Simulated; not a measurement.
Set up this calculation, as the native input.

```yaml
Task: band structure
Functional: PBEsol
Potentials_or_basis: built-in PAW
Cutoff: "420 eV (not typed: the program's choice for these potentials)"
k_mesh: 8 × 8 × 8
Occupations: fermi-dirac, width 0.05 eV
Spin: spin-orbit coupling, no magnetisation
Path: "[[\"G\", \"L\", \"B1\"], [\"B\", \"Z\", \"G\", \"X\"], [\"Q\", \"F\", \"P1\", \"Z\"], [\"L\", \"P\"]]"
Points_for_each_segment_of_the_path: 14
```

BiO:

```xyz
2
Lattice="1.9999 1.1546 3.1223 -1.9999 1.1546 3.1223 0.0000 -2.3093 3.1223" Properties=species:S:1:pos:R:3 pbc="T T T"
Bi    0.0000    0.0000    0.0681
O     0.0000    0.0000    2.5078
```

The cell comes from a database or a generator and needn't be the stable form of this composition.

One way to write it, as run:

input.yaml

```yaml
crystal:
  lattice:
    - [1.9998985427, 1.154641962, 3.1223286876]
    - [-1.9998985427, 1.154641962, 3.1223286876]
    - [0.0, -2.309283924, 3.1223286876]
  atoms:
    - { symbol: Bi, position: [0.007272, 0.007272, 0.007272] }
    - { symbol: O, position: [0.267728, 0.267728, 0.267728] }
hamiltonian:
  xc: pbesol
  pseudopotentials: { kind: paw_fr }
magnetization:
  noncollinear: true
  spin_orbit: true
kpoints:
  mp_grid: { grid: [8, 8, 8] }
  band_path:
    path:
      - [[0.0, 0.0, 0.0], [0.5, 0.0, 0.0], [0.5, 0.2578354534, -0.2578354534]]
      - [[0.7421645466, 0.5, 0.2578354534], [0.5, 0.5, 0.5], [0.0, 0.0, 0.0], [0.3789177267, 0.0, -0.3789177267]]
      - [[0.6210822733, 0.3789177267, 0.0], [0.5, 0.5, 0.0], [0.6210822733, 0.6210822733, 0.2578354534], [0.5, 0.5, 0.5]]
      - [[0.5, 0.0, 0.0], [0.7421645466, 0.3789177267, 0.3789177267]]
    npoints: 14
scf:
  occupations: { method: fermi_dirac, width: 0.05 }
  n_extra_bands: 6
output:
  forces: true
  stress: true
  eigenvalues: true
  fatbands: false
```

Potentials or basis: built-in PAW.

Run with:

```bash
$ dft run input.yaml --threads 2 --pin off --max-ram 5632MiB --backend cpu --events-out ev --progress --plain --runs-dir out
```

Results of the run:

```yaml
Pressure: -0.8 GPa
Largest_force: 0.021 eV/Å
Band_gap_on_the_k_mesh: none (metal or under the smearing width)
```

Caveat: the pressure holds a Pulay correction of +0.3 GPa for the finite cutoff; the PAW data sets come from PBE, with cores solved anew for the run's functional, which leaves a small shift of forces and pressure.

Wall time 20 s on 2 threads of Arm Neoverse V1 (shared host), peak memory 0.49 GiB.
